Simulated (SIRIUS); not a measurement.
# SnS under changes of volume

One of the cells (24.877 Å³/atom); the others are scaled copies at fixed shape and fractional positions:

```
CELL_PARAMETERS angstrom
0.00000 2.91921 2.91921
2.91921 0.00000 2.91921
2.91921 2.91921 0.00000
ATOMIC_POSITIONS crystal
Sn 0.50000 0.50000 0.50000
S 0.00000 0.00000 0.00000
```

Measurements of this composition are mostly on another form, of space group No. 62.

| Quantity | Value |
| --- | --- |
| Program | SIRIUS 7.12.0 |
| Functional | PBEsol |
| Potentials or basis | all-electron FP-LAPW |
| Cutoff | 158 eV |
| Basis | apw+lo standard |
| k mesh | 8 × 8 × 8 |
| Occupations | fermi-dirac, width 0.05 eV |
| Spin | no spin polarisation |

```tsv
volume (Å³/atom)	energy over the lowest point (meV/atom)	gap on the mesh (eV)
22.926	3.96	0.73
23.413	0.00	0.71
23.901	0.30	0.68
24.877	11.39	0.62
25.365	?	?
25.852	34.37	0.45
```

Problem. What does the run at 25.365 Å³/atom give?

Solution. Energy over the lowest point 21.54 meV/atom; gap on the mesh 0.53 eV.

Worked out: A Birch-Murnaghan fit of order 3 (a polynomial in V^(-2/3)) to the other rows has its minimum at 23.63 Å³/atom with B0 = V·E''(V) = 63 GPa and B' = 4.5. It gives 21.58 meV/atom at 25.365 Å³/atom, against the run's 21.54. A parabola through the other rows of the gap, of slope -3.8 eV per unit of ln V there, gives 0.54 eV, against the run's 0.53.

Energies are extrapolated to zero smearing.

Caveats: spin-orbit coupling is left out, which moves the levels of the heavy elements.

A mesh can miss the band edges.

Cost: 6 timed runs behind this (PBEsol equation of state; inputs of 2 atoms) took 48 to 55 s of wall time each (median 52 s), on one thread of Arm Neoverse V1. The hosts were shared with other jobs, which can slow a run.
